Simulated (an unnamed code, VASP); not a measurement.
Given: the input of a run of VASP 6.6.1 on FeSi2 (Linzhiite).

INCAR

```
SYSTEM = FeSi2
ALGO = Normal ; EDIFF = 1E-7
ENCUT = 520 ; ISIF = 2
ISMEAR = -1 ; ISPIN = 2
LASPH = .TRUE. ; LCHARG = .FALSE.
LMAXMIX = 4 ; LMIXTAU = .TRUE.
LORBIT = 11 ; LREAL = .FALSE.
LWAVE = .FALSE. ; MAGMOM = 3 0 0
METAGGA = R2SCAN ; NELM = 120
PREC = Accurate ; SIGMA = 0.05
```

KPOINTS

```
k-points
0
G
  10 10 5
  0 0 0
```

POSCAR

```
FeSi2
1.0
    2.7193198399      0.0000000000      0.0000000000
    0.0000000000      2.7193198399      0.0000000000
    0.0000000000      0.0000000000      5.1954814228
Fe Si
1 2
Direct
    0.0000000000      0.0000000000      0.0000000000
    0.5000000000      0.5000000000      0.7300000000
    0.5000000000      0.5000000000      0.2700000000
```

Potentials or basis: VASP PAW PBE potentials, release 64 (Fe, Si).

Launch:

```bash
$ cat potpaw_PBE.64/Fe/POTCAR potpaw_PBE.64/Si/POTCAR > POTCAR
$ mpirun -np 1 vasp_std > vasp.out
```

Set up the same calculation for the unnamed code. Potentials there: unnamed-code PAW.

As run (the cutoff follows the program's own potentials):

File input.yaml:

```yaml
crystal:
  lattice:
    - [2.7193198399, 0.0, 0.0]
    - [0.0, 2.7193198399, 0.0]
    - [0.0, 0.0, 5.1954814228]
  atoms:
    - { symbol: Fe, position: [0.0, 0.0, 0.0], spin: 3.0 }
    - { symbol: Si, position: [0.5, 0.5, 0.73] }
    - { symbol: Si, position: [0.5, 0.5, 0.27] }
hamiltonian:
  xc: r2scan
  pseudopotentials: { kind: paw }
magnetization:
  spin_polarized: true
kpoints:
  mp_grid: { grid: [10, 10, 5] }
scf:
  occupations: { method: fermi_dirac, width: 0.05 }
output:
  forces: true
  stress: true
  eigenvalues: true
```

Potentials or basis: unnamed-code PAW.

Launch:

```bash
$ dft run input.yaml --threads 2 --pin off --max-ram 5632MiB --backend cpu --events-out ev --progress --plain --runs-dir out
```

Both were run:

|  | VASP | unnamed code | unnamed code less VASP |
| --- | --- | --- | --- |
| gap on the k mesh at the Fermi level (eV) | none | none | - |
| pressure (GPa) | -8.2 | -8.3 | -0.10 |
| largest component of the traceless stress (GPa) | 2.67 | 2.53 | -0.137 |
| rms of the force components (eV/Å) | 0.008 | 0.020 | +0.0124 |
| net moment per atom (μB) | 0.05 | 0.05 | 0.000 |
| size of the moment on the site where the two differ most (μB) | 0.20 | 0.21 | +0.007 |

Site moments also hang on the region over which each program counts them. Atom by atom the forces differ by 0.012 eV/Å (rms over components). A gap of «none» marks a metal or a gap that the smearing closes. The two sets of potentials don't hold the same shells in valence.

Caveats: the PAW data sets were made with another functional, which shifts forces and pressure a little (VASP); the magnetic or orbital state may not be the lowest (unnamed code); the PAW data sets come from PBE, with cores solved anew for the run's functional, which leaves a small shift of forces and pressure (unnamed code); the starting moments weren't kept (unnamed code).

How long it took:

- unnamed code: 17 s of wall time on 2 threads of an AMD EPYC (Zen 3), started by `dft run input.yaml --threads 2 --pin off --max-ram 5632MiB --backend cpu --events-out ev --progress --plain --runs-dir out`.

Each run was timed once on a host shared with other jobs, which can slow it. A time includes anything else that the run computed. The unnamed code was a development build.
